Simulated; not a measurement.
A calculation with the program of HgSe (native input, structure typed inline):

The input input.yaml:

```yaml
crystal:
  lattice:
    - [4.29779502, 0.0, 0.0]
    - [2.14889751, 3.7219996676, 0.0]
    - [2.14889751, 1.2406665559, 3.5091349394]
  atoms:
    - { symbol: Hg, position: [0.996248, 0.999572, 0.002476] }
    - { symbol: Se, position: [0.745708, 0.756507, 0.750705] }
hamiltonian:
  xc: r2scan
  pseudopotentials: { kind: paw_fr }
magnetization:
  noncollinear: true
  spin_orbit: true
kpoints:
  mp_grid: { grid: [6, 6, 6] }
scf:
  occupations: { method: gaussian, width: 0.01 }
output:
  forces: true
  stress: true
  eigenvalues: true
```

Potentials or basis: built-in PAW.

Launch:

```sh
$ dft run input.yaml --threads 2 --pin off --max-ram 5120MiB --backend cpu --events-out ev --progress --plain --runs-dir out
```

The cell isn't the ideal one: atoms moved at random, drawn with an rms of 0.02 Å.

Problem. Write the same calculation in another form: ASE script, structure from a P1 CIF.

Solution. As run:

Contents of run.py:

```python
import json

import ase.io
import numpy as np
from ase.calculators.calculator import CalculationFailed, Calculator
from ase.stress import full_3x3_to_voigt_6_stress
from ase.units import GPa

import dft as az

class DftCalculator(Calculator):
    implemented_properties = ["energy", "free_energy", "forces", "stress", "magmom"]

    def calculate(self, atoms, properties, system_changes):
        super().calculate(atoms, properties, system_changes)
        structure = atoms.copy()
        structure.set_constraint()
        structure.set_momenta(None)
        structure.set_masses(None)
        outcome = (
            az.Crystal.from_ase(structure)
            .calculation()
            .basis(xc_grid=3)
            .kpoints(6, 6, 6)
            .functional("r2scan")
            .pseudopotentials(kind="paw_fr")
            .spin("noncollinear", soc=True)
            .scf(tolerance=2e-10)
            .occupations(method="gaussian", width=0.01)
            .forces()
            .stress()
            .run(threads=2)
        )
        if not outcome.report["converged"]:
            raise CalculationFailed("SCF not converged")
        report = outcome.report
        self.results = {
            "free_energy": report["lagrangian_ev"],
            "energy": report["lagrangian_ev"],
            "forces": np.array(report["forces_ev_ang"]),
            "stress": -GPa * full_3x3_to_voigt_6_stress(report["stress_gpa"]),
            "magmom": report["magnetization_mub"],
        }

np.set_printoptions(precision=5, suppress=True, linewidth=110)
atoms = ase.io.read("HgSe.cif")
atoms.info.pop("occupancy", None)
atoms.calc = DftCalculator()
print(f"free energy {atoms.get_potential_energy():.6f} eV")
print("forces (eV/A)", atoms.get_forces(), sep="\n")
print("stress (GPa, Voigt, tension positive)", atoms.get_stress() / GPa, sep="\n")
print(f"moment {atoms.get_magnetic_moment():.4f} muB")
```

The input HgSe.cif:

```cif
data_HgSe
_cell_length_a 4.29779502
_cell_length_b 4.29779502
_cell_length_c 4.29779502
_cell_angle_alpha 60.00000000
_cell_angle_beta 60.00000000
_cell_angle_gamma 60.00000000
_space_group_name_H-M_alt 'P1'
_space_group_name_Hall 'P 1'
_space_group_IT_number 1
loop_
_space_group_symop_operation_xyz
'x,y,z'
loop_
_atom_site_label
_atom_site_type_symbol
_atom_site_symmetry_multiplicity
_atom_site_Wyckoff_symbol
_atom_site_fract_x
_atom_site_fract_y
_atom_site_fract_z
_atom_site_occupancy
Hg1 Hg 1 a -0.0037520000 -0.0004280000 0.0024760000 1
Se1 Se 1 a 0.7457080000 0.7565070000 0.7507050000 1
```

Potentials or basis: built-in PAW.

Command:

```sh
$ python run.py
```

Both were run:

|  | native input, structure typed inline | ASE script, structure from a P1 CIF |
| --- | --- | --- |
| Pressure | 2.4 GPa | 2.4 GPa |
| Largest force | 0.087 eV/Å | 0.087 eV/Å |

Keys that steer only the numerical path or the files written may differ.

Caveat: the PAW data sets were made with another functional, which shifts forces and pressure a little.

Of two timed runs behind this (r2SCAN single point with spin-orbit coupling; inputs of 2 atoms), the shorter took 60 s of wall time and the longer 66 s, on 2 threads of Arm Neoverse V2. The hosts were shared, so the times are rough. The program was a development build.
